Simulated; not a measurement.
# Pd (Im-3m): equation of state

Aim: energy against volume of Pd in PBEsol, for its equilibrium volume and stiffness.

All numbers are computed with an electronic-structure code; they aren't measurements. Logs are shortened: lines on timing, memory, paths and dates and some standing lists are left out, and cuts for length are marked.

### 1 The crystal as given

The structure is cubic, space group Im-3m (No. 229). The conventional cell has a = 3.145 Å, b = 3.145 Å, c = 3.145 Å, α = 90.00°, β = 90.00°, γ = 90.00°. Pd (site symmetry m-3m) is surrounded by 8 Pd at 2.72 Å.

This isn't the form of Pd at room conditions, which is fcc.

### 2 Single point, PBEsol, 14.61 Å³/atom (volume scaled by 0.94)

The input, input.yaml:

```yaml
crystal:
  lattice:
    - [-1.5401846266, 1.5401846266, 1.5401846266]
    - [1.5401846266, -1.5401846266, 1.5401846266]
    - [1.5401846266, 1.5401846266, -1.5401846266]
  atoms:
    - { symbol: Pd, position: [0.0, 0.0, 0.0] }
hamiltonian:
  xc: pbesol
  pseudopotentials: { kind: paw }
kpoints:
  mp_grid: { grid: [12, 12, 12] }
scf:
  occupations: { method: fermi_dirac, width: 0.05 }
output:
  forces: true
  stress: true
  eigenvalues: true
```

Potentials or basis: built-in PAW.

The run is started by

```console
> dft run input.yaml --threads 2 --pin off --max-ram 5632MiB --backend cpu --events-out ev --progress --plain --runs-dir out
```

The log of the run:

```text
Warning: RAYON_NUM_THREADS=2 ignored (pool sized by the plan → 2); use --threads N
Engine: dft, aarch64-unknown-linux-gnu
Pseudopotentials: kind: paw
Pseudopotential: Pd, paw, valence charge 18, recommended cutoff 420 eV (normal), Pd.paw
Functional definition: PBEsol
  exchange = pbesol_x
  correlation = pbesol_c
Crystal: 1 atoms, lattice volume = 14.614 Å³
Basis set: ecut = 420 eV, 321 PW (Γ), exchange–correlation on 36×36×36 points (8 copies of the dense FFT grid, shifted against one another)
Bands: 13, of which v1, the nominal top of the filled ones, is band 9 counted from 1 (8 counted from 0)
Symmetry: 48 space group operations
Space group: Im-3m (ITA 229), of the structure as read, at distance tolerance 2.4e-5 Å
k-points: 72 of 1728
Non-local potential: Pd, projectors of the file, l = 0: 2, l = 1: 2, l = 2: 2, l = 3: 1
PAW form: soft (Blöchl's): semilocal exchange-correlation on the pseudo side does not see the compensation charge
PAW frozen core: Pd, regenerated for the run's functional, and the local potential with it (the file was generated under x = pbe(κ = 0.804, μ = 0.2195149727645171), c = pbe(β = 0.06672455060314922))
PAW one-centre angular grid: Pd, 590 points (default); XC on 64 Gauss nodes
Initial density: superposition of atomic densities (neutral atoms: chi_scale 0, normalization atom), corrected by the library's trained network
Initial wavefunctions: pseudopotential atomic-orbital guess
Functional: x = pbesol(κ = 0.804, μ = 0.12345679012345678), c = pbesol(β = 0.046)
SCF iter   1: F=—  HF=-6906.603461 eV  |F-HF|=—  |Δ(HF+E_count)|=         —  Δρ=1.02e-2  dr2=1.10e-2  ethr=1.77e-3  ⟨swp⟩=5.5  Hψ=5368  notcnv=0
preconditioner: auto → none  [metal: Δε(μ)=0.013 eV  Ē_g=14.202 eV  σ=0.050 eV  W_gap=0.06  n_scr=0 (ndim 8)  ℏωp=30.7 eV  f_vac=0.000  D(μ)=1.09/eV (n_scr^D=12)]
SCF iter   2: F=—  HF=-6906.601144 eV  |F-HF|=—  |Δ(HF+E_count)|=   2.32e-3  Δρ=5.13e-3  dr2=2.38e-3  ethr=6.12e-5  ⟨swp⟩=2.5  Hψ=2221  notcnv=0
SCF iter   3: F=—  HF=-6906.600452 eV  |F-HF|=—  |Δ(HF+E_count)|=   6.92e-4  Δρ=1.89e-3  dr2=7.90e-5  ethr=1.32e-5  ⟨swp⟩=2.1  Hψ=1288  notcnv=0
SCF iter   4: F=—  HF=-6906.600468 eV  |F-HF|=—  |Δ(HF+E_count)|=   1.58e-5  Δρ=8.74e-5  dr2=3.03e-7  ethr=4.39e-7  ⟨swp⟩=1.1  Hψ=956  notcnv=0
iter 5 did not close the SCF: its close was put off for the readings that it lacked (scf_convergence_deferred on its scf_iter line)
SCF iter   5: F=-6906.600468 eV  HF=-6906.600468 eV  |F-HF|=1.02e-8  |Δ(HF+E_count)|=   2.81e-7  Δρ=2.17e-5  dr2=1.82e-8  ethr=1.68e-9  ⟨swp⟩=2.6  Hψ=1582  notcnv=0
SCF iter   6: F=-6906.600468 eV  HF=-6906.600468 eV  |F-HF|=1.29e-10  |Δ(HF+E_count)|=   1.13e-8  Δρ=1.88e-6  dr2=1.86e-10  ethr=1.01e-10  ⟨swp⟩=1.2  Hψ=2809  notcnv=0
SCF 1 converged in 6 iterations: F = -6906.600468 eV  dr2 = 1.86e-10
SCF converged after 6 iterations
Free energy (F): -6906.600468 eV
Harris-Foulkes:  -6906.600468 eV  (|F-HF|=1.29e-10)
Internal energy: -6906.591270 eV  (E = F + TS)
E sigma→0 (E₀):  -6906.595869 eV
Entropy (-TS):   -0.009198 eV (-9.198 meV/atom)
Fermi energy:    19.868236 eV
--- Per-component energies (eV) ---
  E_band       = -134.807573
  E_kinetic    = 513.896384
  E_local      = -1735.932182  (includes V_loc(G=0)·N_el)
  E_nonlocal   = 219.357716
  E_hartree    = 704.463839
  E_xc         = -167.792697
  E_vxc        = -211.320508  (∫ρ·V_xc dr)
  E_paw        = -3684.920480  (= ΣΔE_a)
  E_vpaw       = -329.736302  (= ΣTr[D̂ρ^β])
  E_aug_tail   = 0.000227  (compensation charges beyond the density's cutoff)
  E_ewald      = -2755.966601
  E_core_change = 0.302524  (= ΣΔE_core)
  E_smearing   = -0.009198  (= −TS)
  E_closure    = -0.000000  (closes the sum)
  Σ components = -6906.600468   (vs F -6906.600468, Δ=0.00e0)
--- Forces (eV/Å), atoms counted from 1 ---
  atom   1  Pd     0.00000000    -0.00000000     0.00000000
  max |Σ_I F_I| component: 3.29e-32 eV/Å
--- Stress (GPa, compression-positive) ---
        0.624273      -0.000000      -0.000000
       -0.000000       0.624273      -0.000000
        0.000000       0.000000       0.624273
  P = ⅓ Tr σ = 0.6243 GPa (6.243 kbar)
--- Band table (eV; the first three rows and the last of 72) ---
  k-point 0: bands = ["-64.1615", "-29.6662", "-29.6662", "-29.6662", "12.5866", "16.8727", "16.8727", "16.8727", "18.9250", "18.9250", "39.0068", "39.0068", "39.0068"]
  k-point 1: bands = ["-64.1573", "-29.6962", "-29.6765", "-29.6661", "12.8549", "16.7804", "16.8751", "17.0663", "18.8188", "18.9321", "38.8872", "39.0482", "39.3401"]
  k-point 2: bands = ["-64.1458", "-29.7777", "-29.7045", "-29.6658", "13.5821", "16.5363", "16.8847", "17.6218", "18.6322", "18.9579", "37.8967", "38.7296", "40.2565"]
  k-point 71: bands = ["-64.0505", "-29.9889", "-29.9889", "-29.9889", "14.5357", "14.5357", "20.1291", "20.1291", "20.1291", "29.0793", "29.0793", "29.0793", "37.5845"]
```

Wall time 0.54 s (2 threads of Arm Neoverse V2, shared host); peak memory 0.25 GiB.

What came out:

| Item | Value |
| --- | --- |
| Free energy | -6906.6005 eV |
| Pressure | 0.6 GPa |
| Band gap on the k mesh | none (metal or under the smearing width) |

Caveat: the PAW data sets come from PBE, with cores solved anew for the run's functional, which leaves a small shift of forces and pressure.

### 3 Single point, PBEsol, 14.93 Å³/atom (volume scaled by 0.96)

input.yaml: that of step 2 with these lines changed.

```diff
@@ -2,5 +2,5 @@
   lattice:
-    - [-1.5401846266, 1.5401846266, 1.5401846266]
-    - [1.5401846266, -1.5401846266, 1.5401846266]
-    - [1.5401846266, 1.5401846266, -1.5401846266]
+    - [-1.5510313546, 1.5510313546, 1.5510313546]
+    - [1.5510313546, -1.5510313546, 1.5510313546]
+    - [1.5510313546, 1.5510313546, -1.5510313546]
   atoms:
```

Potentials or basis: built-in PAW.

The run is started by

```console
> dft run input.yaml --threads 2 --pin off --max-ram 5632MiB --backend cpu --events-out ev --progress --plain --runs-dir out
```

It took 0.57 s on 2 threads of Arm Neoverse V2, shared host; peak memory 0.25 GiB.

Results (log left out):

```
Free energy            : -6906.5977 eV
Pressure               : -3.4 GPa
Band gap on the k mesh : none (metal or under the smearing width)
```

Caveat: the PAW data sets come from PBE, with cores solved anew for the run's functional, which leaves a small shift of forces and pressure.

### 4 Single point, PBEsol, 15.24 Å³/atom (volume scaled by 0.98)

input.yaml: that of step 3 with these lines changed.

```diff
@@ -2,5 +2,5 @@
   lattice:
-    - [-1.5510313546, 1.5510313546, 1.5510313546]
-    - [1.5510313546, -1.5510313546, 1.5510313546]
-    - [1.5510313546, 1.5510313546, -1.5510313546]
+    - [-1.5617284606, 1.5617284606, 1.5617284606]
+    - [1.5617284606, -1.5617284606, 1.5617284606]
+    - [1.5617284606, 1.5617284606, -1.5617284606]
   atoms:
```

The run is started by

```console
> dft run input.yaml --threads 2 --pin off --max-ram 5632MiB --backend cpu --events-out ev --progress --plain --runs-dir out
```

Run time: 1.1 s. Hardware: 2 threads of Arm Neoverse V2, shared host; peak memory 0.25 GiB.

The run converged. Its results:

```yaml
Free_energy: -6906.5876 eV
Pressure: -6.9 GPa
Band_gap_on_the_k_mesh: none (metal or under the smearing width)
```

Caveat: the PAW data sets come from PBE, with cores solved anew for the run's functional, which leaves a small shift of forces and pressure.

### 5 Single point, PBEsol, 15.55 Å³/atom

The input, input.yaml:

```yaml
crystal:
  lattice:
    - [-1.572281, 1.572281, 1.572281]
    - [1.572281, -1.572281, 1.572281]
    - [1.572281, 1.572281, -1.572281]
  atoms:
    - { symbol: Pd, position: [0.0, 0.0, 0.0] }
hamiltonian:
  xc: pbesol
  pseudopotentials: { kind: paw }
kpoints:
  mp_grid: { grid: [12, 12, 12] }
scf:
  occupations: { method: fermi_dirac, width: 0.05 }
output:
  forces: true
  stress: true
  eigenvalues: true
  write_density: true
  write_potential: true
  elf: true
  volumetric_format: npy
```

The run is started by

```console
> dft run input.yaml --threads 2 --pin off --max-ram 5632MiB --backend cpu --events-out ev --progress --plain --runs-dir out
```

It took 1.2 s on 2 threads of Arm Neoverse V2, shared host; peak memory 0.26 GiB.

Results (log left out):

```
Free energy            : -6906.5711 eV
Pressure               : -10.0 GPa
Band gap on the k mesh : none (metal or under the smearing width)
```

Caveat: the PAW data sets come from PBE, with cores solved anew for the run's functional, which leaves a small shift of forces and pressure.

### 6 Single point, PBEsol, 15.86 Å³/atom (volume scaled by 1.02)

The input, input.yaml:

```yaml
crystal:
  lattice:
    - [-1.5826937604, 1.5826937604, 1.5826937604]
    - [1.5826937604, -1.5826937604, 1.5826937604]
    - [1.5826937604, 1.5826937604, -1.5826937604]
  atoms:
    - { symbol: Pd, position: [0.0, 0.0, 0.0] }
hamiltonian:
  xc: pbesol
  pseudopotentials: { kind: paw }
kpoints:
  mp_grid: { grid: [12, 12, 12] }
scf:
  occupations: { method: fermi_dirac, width: 0.05 }
output:
  forces: true
  stress: true
  eigenvalues: true
```

Potentials or basis: built-in PAW.

The run is started by

```console
> dft run input.yaml --threads 2 --pin off --max-ram 5632MiB --backend cpu --events-out ev --progress --plain --runs-dir out
```

Wall time 0.55 s (2 threads of Arm Neoverse V2, shared host); peak memory 0.25 GiB.

It converged, with:

```yaml
Free_energy: -6906.5491 eV
Pressure: -12.6 GPa
Band_gap_on_the_k_mesh: none (metal or under the smearing width)
```

Caveat: the PAW data sets come from PBE, with cores solved anew for the run's functional, which leaves a small shift of forces and pressure.

### 7 Single point, PBEsol, 16.17 Å³/atom (volume scaled by 1.04)

input.yaml: that of step 6 with these lines changed.

```diff
@@ -2,5 +2,5 @@
   lattice:
-    - [-1.5826937604, 1.5826937604, 1.5826937604]
-    - [1.5826937604, -1.5826937604, 1.5826937604]
-    - [1.5826937604, 1.5826937604, -1.5826937604]
+    - [-1.5929712806, 1.5929712806, 1.5929712806]
+    - [1.5929712806, -1.5929712806, 1.5929712806]
+    - [1.5929712806, 1.5929712806, -1.5929712806]
   atoms:
```

Potentials or basis: built-in PAW.

The run is started by

```console
> dft run input.yaml --threads 2 --pin off --max-ram 5632MiB --backend cpu --events-out ev --progress --plain --runs-dir out
```

The log of the run:

```text
Warning: RAYON_NUM_THREADS=2 ignored (pool sized by the plan → 2); use --threads N
[... 6 set-up lines as earlier in the session ...]
Crystal: 1 atoms, lattice volume = 16.169 Å³
Basis set: ecut = 420 eV, 321 PW (Γ), exchange–correlation on 40×40×40 points (8 copies of the dense FFT grid, shifted against one another)
Bands: 13, of which v1, the nominal top of the filled ones, is band 9 counted from 1 (8 counted from 0)
[... 1 set-up line as earlier in the session ...]
Space group: Im-3m (ITA 229), of the structure as read, at distance tolerance 2.5e-5 Å
k-points: 72 of 1728
[... 7 set-up lines as earlier in the session ...]
SCF iter   1: F=—  HF=-6906.526080 eV  |F-HF|=—  |Δ(HF+E_count)|=         —  Δρ=1.02e-2  dr2=1.49e-2  ethr=1.77e-3  ⟨swp⟩=5.2  Hψ=5357  notcnv=0
preconditioner: auto → none  [metal: Δε(μ)=0.074 eV  Ē_g=13.209 eV  σ=0.050 eV  W_gap=0.32  n_scr=0 (ndim 8)  ℏωp=29.2 eV  f_vac=0.000  D(μ)=1.33/eV (n_scr^D=12)]
SCF iter   2: F=—  HF=-6906.523426 eV  |F-HF|=—  |Δ(HF+E_count)|=   2.65e-3  Δρ=5.91e-3  dr2=4.37e-3  ethr=8.28e-5  ⟨swp⟩=2.6  Hψ=2243  notcnv=0
SCF iter   3: F=—  HF=-6906.522183 eV  |F-HF|=—  |Δ(HF+E_count)|=   1.24e-3  Δρ=1.41e-3  dr2=5.44e-5  ethr=2.43e-5  ⟨swp⟩=2.1  Hψ=1340  notcnv=0
SCF iter   4: F=—  HF=-6906.522216 eV  |F-HF|=—  |Δ(HF+E_count)|=   3.28e-5  Δρ=7.87e-5  dr2=3.48e-7  ethr=3.02e-7  ⟨swp⟩=2.4  Hψ=1455  notcnv=0
iter 5 did not close the SCF: its close was put off for the readings that it lacked (scf_convergence_deferred on its scf_iter line)
SCF iter   5: F=-6906.522216 eV  HF=-6906.522216 eV  |F-HF|=1.28e-8  |Δ(HF+E_count)|=   1.37e-7  Δρ=2.32e-5  dr2=2.70e-8  ethr=1.93e-9  ⟨swp⟩=2.2  Hψ=1521  notcnv=0
SCF iter   6: F=-6906.522216 eV  HF=-6906.522216 eV  |F-HF|=9.09e-13  |Δ(HF+E_count)|=   1.42e-8  Δρ=4.62e-7  dr2=7.27e-12  ethr=1.50e-10  ⟨swp⟩=1.3  Hψ=2808  notcnv=0
SCF 1 converged in 6 iterations: F = -6906.522216 eV  dr2 = 7.27e-12
SCF converged after 6 iterations
Free energy (F): -6906.522216 eV
Harris-Foulkes:  -6906.522216 eV  (|F-HF|=9.09e-13)
Internal energy: -6906.510984 eV  (E = F + TS)
E sigma→0 (E₀):  -6906.516600 eV
Entropy (-TS):   -0.011233 eV (-11.233 meV/atom)
Fermi energy:    17.301352 eV
--- Per-component energies (eV) ---
  E_band       = -175.144980
  E_kinetic    = 511.570883
  E_local      = -1876.788472  (includes V_loc(G=0)·N_el)
  E_nonlocal   = 219.628510
  E_hartree    = 754.914171
  E_xc         = -166.607174
  E_vxc        = -209.732566  (∫ρ·V_xc dr)
  E_paw        = -3684.890153  (= ΣΔE_a)
  E_vpaw       = -329.651964  (= ΣTr[D̂ρ^β])
  E_aug_tail   = 0.000231  (compensation charges beyond the density's cutoff)
  E_ewald      = -2664.641505
  E_core_change = 0.302524  (= ΣΔE_core)
  E_smearing   = -0.011233  (= −TS)
  E_closure    = 0.000000  (closes the sum)
  Σ components = -6906.522216   (vs F -6906.522216, Δ=0.00e0)
--- Forces (eV/Å), atoms counted from 1 ---
  atom   1  Pd    -0.00000000     0.00000000     0.00000000
  max |Σ_I F_I| component: 1.19e-31 eV/Å
--- Stress (GPa, compression-positive) ---
      -14.954996       0.000000       0.000000
        0.000000     -14.954996       0.000000
       -0.000000      -0.000000     -14.954996
  P = ⅓ Tr σ = -14.9550 GPa (-149.550 kbar)
--- Band table (eV; the first three rows and the last of 72) ---
  k-point 0: bands = ["-66.4497", "-32.0231", "-32.0231", "-32.0231", "10.7612", "14.7339", "14.7339", "14.7339", "16.4972", "16.4972", "36.2145", "36.2145", "36.2145"]
  k-point 1: bands = ["-66.4470", "-32.0438", "-32.0303", "-32.0230", "11.0068", "14.6564", "14.7375", "14.9003", "16.4103", "16.5031", "35.9635", "36.2165", "36.4838"]
  k-point 2: bands = ["-66.4398", "-32.0999", "-32.0500", "-32.0226", "11.6803", "14.4509", "14.7510", "15.3768", "16.2542", "16.5243", "34.6254", "35.7767", "37.2219"]
  k-point 71: bands = ["-66.3795", "-32.2493", "-32.2493", "-32.2493", "12.7671", "12.7671", "17.5004", "17.5004", "17.5004", "26.1168", "26.1168", "26.1168", "33.3434"]
```

Wall time 0.54 s (2 threads of Arm Neoverse V2, shared host); peak memory 0.25 GiB.

Results:

| Quantity | Value |
| --- | --- |
| Free energy | -6906.5222 eV |
| Pressure | -15.0 GPa |
| Band gap on the k mesh | none (metal or under the smearing width) |

Caveat: the PAW data sets come from PBE, with cores solved anew for the run's functional, which leaves a small shift of forces and pressure.

### 8 Single point, PBEsol, 16.48 Å³/atom (volume scaled by 1.06)

input.yaml: that of step 7 with these lines changed.

```diff
@@ -2,5 +2,5 @@
   lattice:
-    - [-1.5929712806, 1.5929712806, 1.5929712806]
-    - [1.5929712806, -1.5929712806, 1.5929712806]
-    - [1.5929712806, 1.5929712806, -1.5929712806]
+    - [-1.6031178681, 1.6031178681, 1.6031178681]
+    - [1.6031178681, -1.6031178681, 1.6031178681]
+    - [1.6031178681, 1.6031178681, -1.6031178681]
   atoms:
```

The run is started by

```console
> dft run input.yaml --threads 2 --pin off --max-ram 5632MiB --backend cpu --events-out ev --progress --plain --runs-dir out
```

Wall time 0.58 s (2 threads of Arm Neoverse V2, shared host); peak memory 0.25 GiB.

Results (log left out):

| Property | Result |
| --- | --- |
| Free energy | -6906.4912 eV |
| Pressure | -16.9 GPa |
| Band gap on the k mesh | none (metal or under the smearing width) |

Caveat: the PAW data sets come from PBE, with cores solved anew for the run's functional, which leaves a small shift of forces and pressure.

### 9 Equation of state, PBEsol

Potentials or basis: built-in PAW.

No new run: the results of the series are fitted here.

Results:

```
Equilibrium volume : 14.66 Å³/atom (rough: see the caveat)
Bulk modulus       : 200 GPa (rough)
```

Energy against volume, from the lowest point:
```csv
volume (Å³/atom),energy (meV/atom)
14.614,0.00
14.925,2.80
15.236,12.90
15.547,29.38
15.858,51.41
16.169,78.25
16.480,109.26
```

Caveat: the minimum lies near or beyond the end of the volumes run.
